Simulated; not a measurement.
The system is NaAg2.

```
CELL_PARAMETERS angstrom
0.00000 3.96150 3.96150
3.96150 0.00000 3.96150
3.96150 3.96150 0.00000
ATOMIC_POSITIONS crystal
Ag 0.12500 0.62500 0.12500
Ag 0.12500 0.12500 0.62500
Ag 0.62500 0.12500 0.12500
Ag 0.12500 0.12500 0.12500
Na 0.75000 0.75000 0.75000
Na 0.50000 0.50000 0.50000
```

| Item | Value |
| --- | --- |
| Program | unnamed code |
| Task | single point |
| Functional | PBE |
| Potentials or basis | built-in PAW |
| Cutoff | 420 eV (not typed: the program's choice for these potentials) |
| k mesh | 6 × 6 × 6 |
| Occupations | fermi-dirac, width 0.05 eV |
| Spin | no spin polarisation |

On this cell: pressure 1.8 GPa; largest force zero by symmetry; band gap on the k mesh none (metal or under the smearing width).

The same run follows on a disturbed copy (atoms moved at random, drawn with an rms of 0.05 Å):

```xyz
6
Lattice="0.0000 3.9615 3.9615 3.9615 0.0000 3.9615 3.9615 3.9615 0.0000" Properties=species:S:1:pos:R:3 pbc="T T T"
Ag    2.9295    0.9672    3.0065
Ag    2.9212    2.9945    0.9720
Ag    1.0017    2.9665    2.9742
Ag    1.0471    0.9822    0.9429
Na    5.8750    5.9828    5.8917
Na    3.9676    3.9786    3.9346
```

What does the disturbed cell give?

The energy (extrapolated to zero smearing) moves by +5.6 meV/atom; pressure 2.0 GPa; largest force 0.305 eV/Å; band gap on the k mesh none (metal or under the smearing width).

Forces on the atoms (eV/Å):
```
Ag   0.147  0.155 -0.218
Ag   0.242 -0.069  0.116
Ag  -0.166 -0.011 -0.070
Ag  -0.255 -0.002  0.102
Na   0.087 -0.060  0.063
Na  -0.055 -0.013  0.006
```

Stress tensor (GPa, compression positive):
```
 1.87  0.04 -0.02
 0.04  2.04 -0.06
-0.02 -0.06  1.97
```

Run times: of two timed runs behind this (PBE single point; inputs of 6 atoms), the shorter took 3 s of wall time and the longer 31 s, on 2 threads of Arm Neoverse V1. Launch command: `dft run input.yaml --threads 2 --pin off --max-ram 5120MiB --backend cpu --events-out ev --progress --plain --runs-dir out`. The hosts were shared with other jobs. The program was a development build.
